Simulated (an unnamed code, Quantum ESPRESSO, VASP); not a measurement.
# One calculation of FeI2, 3 ways

```xyz
3
Lattice="4.0400 0.0000 0.0000 -2.0200 3.4987 0.0000 0.0000 0.0000 6.7500" Properties=species:S:1:pos:R:3 pbc="T T T"
I     2.0200    1.1662    5.0625
I     0.0000    2.3325    1.6875
Fe    0.0000    0.0000    0.0000
```

Alike in all runs: task band structure; functional LDA; k mesh 8 × 8 × 4; occupations fermi-dirac, width 0.05 eV; collinear spin, ferromagnetic start; no spin-orbit coupling. LDA stands for any of its common fits. Pressure is positive in compression and, in plane waves, holds the error of the finite cutoff.

| program and potentials | plane-wave cutoff (eV) | notes | pressure (GPa) | net moment per atom (μB) | largest force (eV/Å) |
| --- | --- | --- | --- | --- | --- |
| Quantum ESPRESSO, GBRV 1.5 LDA | 762 | 10 valence electrons an atom on average | -5.37 | 1.33 | 0.874 |
| unnamed code, all-electron LAPW, scalar-relativistic | - | - | -5.34 | 1.33 | 0.878 |
| VASP, LDA PAW files Fe, I, 520 eV | 520 | 7.33 valence electrons an atom on average | -5.38 | 1.33 | 0.878 |

Force on atom 2 (I), eV/Å:

```csv
program and potentials,x,y,z
"Quantum ESPRESSO, GBRV 1.5 LDA",0.000,0.000,-0.874
"unnamed code, all-electron LAPW, scalar-relativistic",0.000,0.000,-0.878
"VASP, LDA PAW files Fe, I, 520 eV",0.000,0.000,-0.878
```

The pressure spans -5.38 (VASP, LDA PAW files Fe, I, 520 eV) to -5.34 GPa (unnamed code, all-electron LAPW, scalar-relativistic), with all-electron results at -5.34. All agree on the net moment per atom. The state is the one that the start led to, which needn't be the lowest. The atoms of the given cell lie far from their minimum at this level.

Differences between rows come from potentials, basis sets and numerical settings, since the functional is the same but for its coding. Runs on potential files found faulty are left out.

How long it took:

|  | Quantum ESPRESSO | unnamed code | VASP |
| --- | --- | --- | --- |
| wall time | - | 18 s | - |
| run on | 2 cores (one MPI rank each) | 4 threads | 1 core |
| processor | Arm Neoverse V2 | Intel Xeon Platinum 8259CL (Skylake/Cascade Lake) | Intel Xeon 6975P-C (Granite Rapids) |
| launch command | `OMP_NUM_THREADS=1 mpirun -n 2 pw.x -nk 2 -in pw.in > pw.out; OMP_NUM_THREADS=1 mpirun -n 2 pw.x -nk 2 -in bands.in > bands.out` | `dft run input.yaml --threads 4 --pin off --max-ram 12288MiB --backend cpu --events-out ev --progress --plain --runs-dir out` | `mpirun -np 1 vasp_std > vasp.out` |

Each time is that of a single run on a shared host, so it is rough. A run may also have computed things that aren't shown. The unnamed code was a development build. The version of Quantum ESPRESSO was 7.5.
